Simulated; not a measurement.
ScGa3:

```xyz
4
Lattice="4.0950 0.0000 0.0000 0.0000 4.0950 0.0000 0.0000 0.0000 4.0950" Properties=species:S:1:pos:R:3 pbc="T T T"
Ga    2.0475    2.0475    0.0000
Ga    2.0475    0.0000    2.0475
Ga    0.0000    2.0475    2.0475
Sc    0.0000    0.0000    0.0000
```

```yaml
Program: an electronic-structure code
Task: relaxation of cell and atoms
Functional: RPBE
Dispersion: D4
Potentials_or_basis: built-in PAW
Cutoff: "420 eV (not typed: the program's choice for these potentials)"
k_mesh: 7 × 7 × 7
Occupations: fermi-dirac, width 0.05 eV
Spin: no spin polarisation
```

At the start: volume 17.17 Å³/atom.

Task: Where does the relaxation end?

Result: It ends after 5 steps and the volume is 16.26 Å³/atom (-5.3 %); space group Pm-3m (No. 221, to 0.05 Å).

Step by step:
| step | energy change (eV) | largest force (eV/Å) | volume (Å³) |
| --- | --- | --- | --- |
| 1 | 0.0000 | 0.0000 | 68.67 |
| 2 | -0.0400 | 0.0000 | 63.57 |
| 3 | -0.0483 | 0.0000 | 65.25 |
| 4 | -0.0485 | 0.0000 | 65.06 |
| 5 | -0.0469 | 0.0000 | 65.06 |

Final structure:
```cif
data_structure
_symmetry_space_group_name_H-M 'P 1'
_symmetry_Int_Tables_number 1
_cell_length_a 4.0219
_cell_length_b 4.0219
_cell_length_c 4.0219
_cell_angle_alpha 90.000
_cell_angle_beta 90.000
_cell_angle_gamma 90.000
_cell_volume 65.06
loop_
_atom_site_label
_atom_site_type_symbol
_atom_site_fract_x
_atom_site_fract_y
_atom_site_fract_z
_atom_site_occupancy
Ga1 Ga 0.50000 0.50000 0.00000 1
Ga2 Ga 0.50000 0.00000 0.50000 1
Ga3 Ga 0.00000 0.50000 0.50000 1
Sc1 Sc 0.00000 0.00000 0.00000 1
```

Caveat: the plane-wave basis is chosen anew once the cell has moved, so the energies of steps on either side of that aren't comparable; pairwise dispersion overbinds metals, which lowers pressure and volume; the PAW data sets come from PBE, with cores solved anew for the run's functional, which leaves a small shift of forces and pressure.

The RPBE+D4 cell relaxation behind this (4 atoms in its input) took 8.4 s of wall time on 2 threads of Arm Neoverse V2, with a peak memory of 0.38 GiB. Command: `dft run input.yaml --threads 2 --pin off --max-ram 5632MiB --backend cpu --events-out ev --progress --plain --runs-dir out`. The host was shared, and the program was a development build.
